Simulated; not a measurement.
# AlP (F-43m): phonons with RPBE+D4

Aim: the phonons of AlP with RPBE+D4.

All numbers are computed with an electronic-structure code; they aren't measurements. Logs are shortened: lines on timing, memory, paths and dates and some standing lists are left out, and cuts for length are marked.

**Experimental background.**

A printed reference work, data compilation reports, for a bulk crystal of AlP at 4.2 K: band gap 2.505 eV (indirect).

From a printed reference work, textbook, for a bulk crystal of AlP: high-frequency dielectric constant 7.56.

The runs below are set against these values where they give the same quantity.

**1. The structure**

The structure is cubic, space group F-43m (No. 216). Conventional cell: a = 5.451 Å, b = 5.451 Å, c = 5.451 Å, α = 90.00°, β = 90.00°, γ = 90.00°. P (site symmetry -43m) is surrounded by 4 Al at 2.36 Å. Al (site symmetry -43m) has 4 P at 2.36 Å as nearest neighbours.

**2. Phonons, RPBE+D4**

File input.yaml:

```yaml
crystal:
  lattice:
    - [0.0, 2.7255, 2.7255]
    - [2.7255, 0.0, 2.7255]
    - [2.7255, 2.7255, 0.0]
  atoms:
    - { symbol: P, position: [0.75, 0.75, 0.75] }
    - { symbol: Al, position: [0.0, 0.0, 0.0] }
hamiltonian:
  xc: rpbe
  pseudopotentials: { kind: paw }
  dispersion: d4
kpoints:
  mp_grid: { grid: [6, 6, 6] }
scf:
  occupations: { method: fixed }
phonons:
  method: dfpt
  dielectric: true
  rigid_motions: translations
  qmesh: [2, 2, 2]
  temperatures: { t_max: 1000, t_step: 100 }
  qpath:
    path:
      - [[0.0, 0.0, 0.0], [0.5, 0.0, 0.5], [0.5, 0.25, 0.75], [0.375, 0.375, 0.75], [0.0, 0.0, 0.0], [0.5, 0.5, 0.5], [0.625, 0.25, 0.625], [0.5, 0.25, 0.75], [0.5, 0.5, 0.5], [0.375, 0.375, 0.75]]
      - [[0.625, 0.25, 0.625], [0.5, 0.0, 0.5]]
    npoints: 8
```

Potentials or basis: built-in PAW.

Started as:

```sh
dft run input.yaml --threads 2 --pin off --max-ram 5632MiB --backend cpu --events-out ev --progress --plain --runs-dir out
```

Output:

```text
Warning: phonons: the dynamical matrix that this run interpolates holds no multipole term above the dipole-dipole one, and a site of this crystal is no centre of inversion, so its interpolated transverse optical and acoustic branches and sound speeds can stay off near Gamma, and the density of states and the thermodynamics with them. What a run solves at a wave vector of phonons.qpoints, Gamma apart, where the deck admits one, is free of this, and under fd what a larger phonons.supercell samples
Warning: RAYON_NUM_THREADS=2 ignored (pool sized by the plan → 2); use --threads N
Engine: dft, x86_64-unknown-linux-gnu
Pseudopotentials: kind: paw
Pseudopotential: P, paw, valence charge 5, recommended cutoff 420 eV (normal), P.paw
Pseudopotential: Al, paw, valence charge 3, recommended cutoff 420 eV (normal), Al.paw
Functional definition: RPBE
  parameter kappa = 0.804
  parameter beta = 0.06672455060314922
  exchange = rpbe_x(kappa = kappa, mu = beta*pi^2/3)
  correlation = pbe_c(beta = beta)
Crystal: 2 atoms, lattice volume = 40.492 Å³
Basis set: ecut = 420 eV, 749 PW (Γ), exchange–correlation on 54×54×54 points (8 copies of the dense FFT grid, shifted against one another)
Bands: 8, of which v1, the nominal top of the filled ones, is band 4 counted from 1 (3 counted from 0)
Symmetry: 24 space group operations
k-points: 46 of 216 (irreducible under 4 space group operations, time reversal used)
Non-local potential: P, projectors of the file, l = 0: 2, l = 1: 2, l = 2: 2
Non-local potential: Al, projectors of the file, l = 0: 2, l = 1: 2, l = 2: 1
PAW form: soft (Blöchl's): semilocal exchange-correlation on the pseudo side does not see the compensation charge
PAW frozen core: P, regenerated for the run's functional, and the local potential with it (the file was generated under x = pbe(κ = 0.804, μ = 0.2195149727645171), c = pbe(β = 0.06672455060314922))
PAW frozen core: Al, regenerated for the run's functional, and the local potential with it (the file was generated under x = pbe(κ = 0.804, μ = 0.2195149727645171), c = pbe(β = 0.06672455060314922))
PAW one-centre angular grid: P, 110 points (default); XC on 64 Gauss nodes
PAW one-centre angular grid: Al, 110 points (default); XC on 64 Gauss nodes
Initial density: superposition of atomic densities (neutral atoms: chi_scale 0, normalization atom), corrected by the library's trained network
Initial wavefunctions: pseudopotential atomic-orbital guess
Functional: x = rpbe, c = pbe(β = 0.06672455060314922)
SCF iter   1: F=—  HF=-1301.871294 eV  |F-HF|=—  |Δ(HF+E_count)|=         —  Δρ=1.70e-3  dr2=8.50e-4  ethr=1.77e-3  ⟨swp⟩=5.3  Hψ=2701  notcnv=0  defer=85
preconditioner: auto → none  [insulator: Δε(μ)=1.636 eV  Ē_g=10.046 eV  n_scr=8 (ndim 8)  ℏωp=16.5 eV  f_vac=0.000  ε∞_Penn≈3.7]
SCF iter   2: F=—  HF=-1301.871169 eV  |F-HF|=—  |Δ(HF+E_count)|=   1.25e-4  Δρ=7.53e-4  dr2=1.33e-4  ethr=1.06e-5  ⟨swp⟩=2.4  Hψ=991  notcnv=0  defer=85
SCF iter   3: F=—  HF=-1301.871206 eV  |F-HF|=—  |Δ(HF+E_count)|=   3.75e-5  Δρ=1.04e-4  dr2=4.00e-6  ethr=1.66e-6  ⟨swp⟩=2.3  Hψ=634  notcnv=0  defer=84
SCF iter   4: F=—  HF=-1301.871211 eV  |F-HF|=—  |Δ(HF+E_count)|=   4.06e-6  Δρ=4.80e-5  dr2=1.50e-6  ethr=5.00e-8  ⟨swp⟩=2.0  Hψ=552  notcnv=0  defer=63
SCF iter   5: F=—  HF=-1301.871210 eV  |F-HF|=—  |Δ(HF+E_count)|=   2.22e-7  Δρ=9.06e-6  dr2=3.80e-8  ethr=1.88e-8  ⟨swp⟩=2.8  Hψ=563  notcnv=0  defer=56
SCF iter   6: F=—  HF=-1301.871210 eV  |F-HF|=—  |Δ(HF+E_count)|=   4.94e-7  Δρ=2.25e-6  dr2=2.25e-9  ethr=4.75e-10  ⟨swp⟩=2.0  Hψ=552  notcnv=0  defer=57
SCF iter   7: F=—  HF=-1301.871210 eV  |F-HF|=—  |Δ(HF+E_count)|=  1.34e-10  Δρ=5.37e-7  dr2=1.57e-10  ethr=2.81e-11  ⟨swp⟩=2.7  Hψ=580  notcnv=0  defer=57
SCF iter   8: F=-1301.871210 eV  HF=-1301.871210 eV  |F-HF|=4.55e-13  |Δ(HF+E_count)|=  4.89e-11  Δρ=5.91e-8  dr2=1.67e-12  ethr=1.25e-12  ⟨swp⟩=9.2  Hψ=2624  notcnv=0
SCF 1 converged in 8 iterations: F = -1301.871210 eV  dr2 = 1.67e-12
NSCF: frozen V_eff on 2 k-points
DFPT response loops at Γ: preconditioner auto → none (the input reference at scf.mixing.eps_inf says where Resta's filter doesn't serve); β = 0.50; Broyden in place of MSR1
── the response to a field inside a basis, on 6×6×6 k-points: an SCF that follows is theirs, and a resumed run solves both again ──
Bands: 5, of which v1, the nominal top of the filled ones, is band 4 counted from 1 (3 counted from 0)
k-points: 28 of 216 (irreducible under 6 space group operations, time reversal used)
Initial density: handed on by an earlier stage of this run
Initial wavefunctions: pseudopotential atomic-orbital guess (no wavefunctions were taken with the density)
Eigensolver: Dense (28 Hₖ)
SCF iter   1: F=—  HF=-1301.878836 eV  |F-HF|=—  |Δ(HF+E_count)|=         —  Δρ=2.27e-4  dr2=3.68e-5  ethr=1.00e-1
preconditioner: auto → none  [insulator: Δε(μ)=1.979 eV  Ē_g=7.895 eV  n_scr=8 (ndim 8)  ℏωp=16.5 eV  f_vac=0.000  ε∞_Penn≈5.4]
SCF iter   2: F=—  HF=-1301.878828 eV  |F-HF|=—  |Δ(HF+E_count)|=   8.06e-6  Δρ=7.23e-5  dr2=1.92e-6  ethr=4.60e-7
SCF iter   3: F=—  HF=-1301.878829 eV  |F-HF|=—  |Δ(HF+E_count)|=   7.27e-7  Δρ=2.98e-5  dr2=3.34e-7  ethr=2.40e-8
SCF iter   4: F=-1301.878829 eV  HF=-1301.878829 eV  |F-HF|=7.16e-9  |Δ(HF+E_count)|=   2.84e-7  Δρ=3.15e-6  dr2=2.88e-9  ethr=4.18e-9
SCF 1 converged in 4 iterations: F = -1301.878829 eV  dr2 = 2.88e-9
DFPT response loops at Γ: mixed as the last ones told, above
WARN: field response: ε∞ stands inside a basis, on 6×6×6 points; the force constants stand on the 6×6×6 k-mesh, whose period is 11.42 times the interband length at k = (0.0000, -0.5000, -0.5000), direct gap 3.754 eV, under 14: take them and everything formed from them as unconverged, and compare with a denser kpoints.mp_grid
NSCF: frozen V_eff on 16 k-points
NSCF: frozen V_eff on 136 k-points
DFPT response loops at q = (0, 0, -0.5) (fractional): preconditioner auto → Resta (q_TF=auto, 2.082 Å⁻¹)  ε∞=6.0 (no band partly filled); β = 1.00, the filter's whole step (`scf.mixing.beta` (0.50) is not read by the response loops at its default; to damp them type it under 1.00, their step now; it binds the ground state too); Broyden in place of MSR1
NSCF: frozen V_eff on 92 k-points
DFPT response loops at q = (0, -0.5, -0.5) (fractional): mixed as the last ones told, above
SCF converged after 8 iterations
Free energy (F): -1301.871210 eV
Harris-Foulkes:  -1301.871210 eV  (|F-HF|=4.55e-13)
Internal energy: -1301.871210 eV  (E = F + TS)
E sigma→0 (E₀):  -1301.871210 eV
Fermi energy:    5.177660 eV
--- Per-component energies (eV) ---
  E_band       = 5.946725
  E_kinetic    = 94.206394
  E_local      = -81.108700  (includes V_loc(G=0)·N_el)
  E_nonlocal   = 43.715935
  E_hartree    = 25.021539
  E_xc         = -101.948203
  E_vxc        = -90.155447  (∫ρ·V_xc dr)
  E_paw        = -1042.781699  (= ΣΔE_a)
  E_vpaw       = -10.754530  (= ΣTr[D̂ρ^β])
  E_aug_tail   = 0.000002  (compensation charges beyond the density's cutoff)
  E_ewald      = -237.673915
  E_disp       = -1.254751  (pairwise vdW)
  E_core_change = -0.047811  (= ΣΔE_core)
  E_smearing   = -0.000000  (= −TS)
  E_closure    = 0.000000  (closes the sum)
  Σ components = -1301.871210   (vs F -1301.871210, Δ=0.00e0)
--- Band table (eV; the first three rows and the last of 46) ---
  k-point 0: bands = ["-6.3300", "5.1777", "5.1777", "5.1777", "8.6659", "9.7846", "9.7846", "9.7846"]
  k-point 1: bands = ["-6.0262", "3.3270", "4.9358", "4.9358", "8.9260", "10.2185", "10.2185", "10.9568"]
  k-point 2: bands = ["-5.2349", "0.8608", "4.5645", "4.5645", "8.3512", "10.2624", "10.2624", "13.2519"]
  k-point 45: bands = ["-4.1467", "0.2094", "2.0625", "3.2023", "9.2894", "10.2321", "12.1412", "12.8921"]
--- Phonons (Γ-DFPT): 2 representative perturbations + reference, on 46 of 216 k-points (Σ response iterations 6) ---
  k mesh reduced under 4 symmetry operations, with k and −k counted as one. Each operation leaves every solved perturbation unchanged. A smaller set is not considered because the run solves the response to a homogeneous field
  ASR residual: 4.128e-5 → 0.000e0 eV/Å²; symmetrization residual: 5.995e-7 eV/Å²
  pairwise dispersion correction: d4 (s6 = 1.0, s8 = 1.31183787, s9 = 1.0, a1 = 0.46169493, a2_bohr = 3.15711757), with the weights of each atom's references fixed at the reference crystal's, and the forces and stress that the weights' published response gives there kept as a pressure on the atom's counted neighbours (hamiltonian.dispersion)
  ASR residual per site (eV/Å²): 4.13e-5 2.96e-5
  Γ frequencies (cm⁻¹): 0.00 0.00 0.00 445.24 445.24 445.24
  ε∞ (high-frequency dielectric tensor):
        7.906016    -0.000000    -0.000000
       -0.000000     7.906016    -0.000000
       -0.000000    -0.000000     7.906016
  ε⁰ (static dielectric tensor: ions relaxed, cell fixed):
       10.017633    -0.000000    -0.000000
       -0.000000    10.017633    -0.000000
       -0.000000    -0.000000    10.017633
  ε⁰ − ε∞ (ionic part):
        2.111617    -0.000000    -0.000000
       -0.000000     2.111617    -0.000000
       -0.000000    -0.000000     2.111617
  softest optical mode at Γ: 445.24 cm⁻¹; the repairs (sum rule, projections) moved no ω² at Γ by more than (0.63 cm⁻¹)²
  Born effective charges Z* (e; rows j = field, columns β = displacement):
    site 0:
        -2.22875    0.00000    0.00000
        -0.00000   -2.22875   -0.00000
         0.00000   -0.00000   -2.22875
    site 1:
         2.22875   -0.00000   -0.00000
         0.00000    2.22875    0.00000
        -0.00000    0.00000    2.22875
  Z* charge neutrality: 1.377e-3 e pre-enforcement
  solved inside a basis spanned on kpoints, on 6×6×6 k-points, its susceptibility summed on 10×10×10: ε∞ is read to err by 2.4e-2, Z* by 1.1e-2 e (field_mesh: kpoints solves on kpoints); Z* is corrected for what the basis lacks
  optical modes at Γ without the LO–TO term, one row a degenerate level:
      ω (cm⁻¹)  modes    IR ((D/Å)²/amu)
        445.24      3            23.8418
  optical modes at Γ + LO–TO along q̂ = [1.0000, 0.0000, 0.0000]:
      ω (cm⁻¹)  modes    IR ((D/Å)²/amu)
        445.24      2            15.8945
        501.19      1             7.9473
  optical modes at Γ + LO–TO along q̂ = [0.0000, 1.0000, 0.0000]:
      ω (cm⁻¹)  modes    IR ((D/Å)²/amu)
        445.24      2            15.8945
        501.19      1             7.9473
  optical modes at Γ + LO–TO along q̂ = [0.0000, 0.0000, 1.0000]:
      ω (cm⁻¹)  modes    IR ((D/Å)²/amu)
        445.24      2            15.8945
        501.19      1             7.9473
--- Phonons (arbitrary-q DFPT): 3 irreducible q on the 2×2×2 mesh ---
  q = [0.0000, 0.0000, 0.0000] (star 1, of the zone-centre solve; hermiticity 1.14e-7, symmetrization 2.43e-15): -0.00 -0.00 0.00 445.24 445.24 445.24
  q = [0.0000, 0.0000, -0.5000] (star 4, 2 solved perturbations on 68 of 216 k-point pairs; hermiticity 2.86e-8, symmetrization 5.89e-15): 98.71 98.71 336.70 409.55 434.62 434.62
  q = [0.0000, -0.5000, -0.5000] (star 3, 4 solved perturbations in 152 linear systems a pass and spin channel, the states on 46 of 216 k-point pairs; hermiticity 1.67e-8, symmetrization 4.63e-15): 133.57 133.57 356.74 418.44 423.04 423.04
  sum rule: each row above includes the acoustic sum rule's correction from the zone centre's row sums; it moved no ω² by more than (0.60 cm⁻¹)²
  mesh force constants: q→R imaginary residual 4.79e-17; ASR residual 4.128e-5 → 0.000e0 eV/Å²; symmetrization residual 5.329e-15 eV/Å²
  interpolated dispersion: 83 rows × 6 modes
  density of states and harmonic sums: on the 20×20×20 q-mesh, interpolated from the force constants of a 2×2×2 supercell (with the dipole–dipole term)
  largest difference from the sums on the solved wave vectors: F 4.81e-2 eV, S 8.05e-5 and C_V 3.22e-5 eV/K
  zero-point energy: 0.113942 eV/cell   skipped modes (ω ≤ 0): 3   left out of the sums: 6.25e-5 of the cell's modes: C_V's classical limit lies that fraction below 3 k_B per atom; for a crystal, a wire or a layer, F and S can be off by more, and a phonons.interpolated_qmesh denser along its periods is the remedy for the sampling
```

It took 51 s on 2 threads of Intel Xeon at 2.50GHz (Skylake/Cascade Lake), shared host; peak memory 0.46 GiB.

What came out:

- Free energy: -1301.8712 eV
- Band gap on the k mesh: 1.65 eV, indirect (least direct gap 3.49 eV)
- Electronic dielectric tensor (diagonal): 7.91
- Born charges (mean of the diagonal): P -2.23; Al +2.23 e
- Highest phonon frequency, LO-TO splitting left out: 445 cm⁻¹
- Static dielectric tensor (diagonal): 10.02

Levels at points of the mesh, in eV from the valence-band top:
| k point | band 1 | band 2 | band 3 | band 4 | band 5 | band 6 | band 7 | band 8 |
| --- | --- | --- | --- | --- | --- | --- | --- | --- |
| (0.00, 0.00, 0.00) | -11.51 | 0.00 | 0.00 | 0.00 | 3.49 | 4.61 | 4.61 | 4.61 |
| (0.00, 0.00, -0.50) | -9.82 | -5.51 | -0.76 | -0.76 | 2.94 | 4.85 | 4.85 | 8.42 |
| (0.00, -0.50, -0.50) | -9.16 | -5.29 | -2.10 | -2.10 | 1.65 | 2.55 | 11.20 | 11.20 |
| (-0.50, 0.00, 0.00) | -9.82 | -5.51 | -0.76 | -0.76 | 2.94 | 4.85 | 4.85 | 8.42 |
| (-0.50, 0.00, -0.50) | -9.16 | -5.29 | -2.10 | -2.10 | 1.65 | 2.55 | 11.20 | 11.20 |

Phonon frequencies in cm⁻¹ (negative: imaginary):
```
                q point              frequencies
  (0.000, 0.000, 0.000)        0 0 0 445 445 445
 (0.000, 0.000, -0.500)    99 99 337 410 435 435
(0.000, -0.500, -0.500)  134 134 357 418 423 423
```

Electronic dielectric tensor:
```
7.91 0.00 0.00
0.00 7.91 0.00
0.00 0.00 7.91
```

Born effective charge tensors (e):
atom 1, P
```
-2.23  0.00  0.00
 0.00 -2.23  0.00
 0.00  0.00 -2.23
```
atom 2, Al
```
2.23 0.00 0.00
0.00 2.23 0.00
0.00 0.00 2.23
```

Static dielectric tensor, electrons and zone-centre modes:
```
10.02  0.00  0.00
 0.00 10.02  0.00
 0.00  0.00 10.02
```

Caveat: the q mesh is small, so phonon branches between its points and thermal values are rough; the PAW data sets come from PBE, with cores solved anew for the run's functional, which leaves a small shift of forces and pressure.

**3. Against experiment**

Step 2. A measured gap of AlP is 2.505 eV (indirect; 4.2 K; a printed reference work, data compilation); the calculated 1.65 eV misses it by -0.85 eV. The value is that of RPBE+D4 on a finite k mesh, which can miss the band edges, without temperature or zero-point motion. Semilocal functionals fall short of measured gaps as a rule. A measured high-frequency dielectric constant of AlP is 7.56 (a printed reference work, textbook); the calculated 7.91 misses it by +4.6 %.
